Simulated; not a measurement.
**Magnetic states of MnF3**

```
Mn F
1.0
     4.45200   -2.51850    0.00000
     4.45200    2.51850    0.00000
    -3.18229    0.00000    4.47754
Mn F
2 6
Direct
  0.00000 0.50000 0.50000
  0.50000 0.00000 0.00000
  0.84000 0.76800 0.23200
  0.23200 0.16000 0.26800
  0.16000 0.23200 0.76800
  0.76800 0.84000 0.73200
  0.63300 0.36700 0.25000
  0.36700 0.63300 0.75000
```

Computed with plane-wave PAW DFT: r2SCAN, 500 eV cutoff, 5×5×5 Γ-centred mesh, fermi-dirac occupations of width 0.050 eV. The atoms are fixed and numbered as listed; spin is collinear, without spin-orbit coupling.

The cycle has several fixed points for this cell. Moments (μB):

```tsv
state	Mn1	Mn2	other atoms together	size of the net moment a cell
A	3.14	-3.14	0.00	0.00
B	0.00	0.00	0.00	0.00
C	3.22	3.22	0.31	8.00
```

Site moments are taken in small spheres that don't touch (radius about 0.4 of the atom's shortest bond), so those of the magnetic atoms read low, and they needn't add up to the net moment. State B was run without spin polarisation.

Task: What is the order in energy at zero smearing?

Result: State C (parallel moments) is lowest; A (antiparallel, compensated) lies 13.7 meV above it, B (without moments) lies 743 meV above it, all counted an atom of the cell.

Task: Which states have a gap on the mesh, and what pressure does each exert on this cell?

Result: A: gap 1.40 eV, 1.6 GPa; B: no gap, -8.4 GPa; C: gap 0.41 eV, 2.2 GPa (positive in compression). Moments take up room: without them the pressure is lower, so that state wants a smaller cell.

Task: Compare the parallel order C with the antiparallel order A.

Result: Between C and A the moments keep their size (3.22 against 3.14 μB in the mean), so the difference mostly measures the exchange between the flipped sites: the parallel order gains 55 meV for each Mn atom. The nearest flipped pair stands 3.63 Å apart. Flipped pairs are linked through F; the widest Mn–F–Mn angle among the nearer links is 147°, at 3.73 Å between the metal atoms.

Task: How much does the cell gain by forming moments?

Result: 743 meV an atom of the cell, or 2971 meV for each Mn atom, against state B, which has none. A run without spin would miss this and give wrong energies and forces. That state isn't the paramagnet, which keeps its moments, so this is no ordering energy.

The cell is that of a Crystallography Open Database entry, unchanged.

Caveats: only orders that fit this cell and collinear spins were tried, so the true order may need a larger cell or canted moments; atoms and cell are not relaxed, and each state would relax in its own way; semilocal functionals without U often misplace the states of 3d oxides, halides and chalcogenides; the k mesh is coarse, so differences of a few meV are uncertain where a state is a metal; one start a pattern, so a lower state of the same pattern may exist; the atoms stand off equilibrium, with forces up to 0.6 eV/Å.
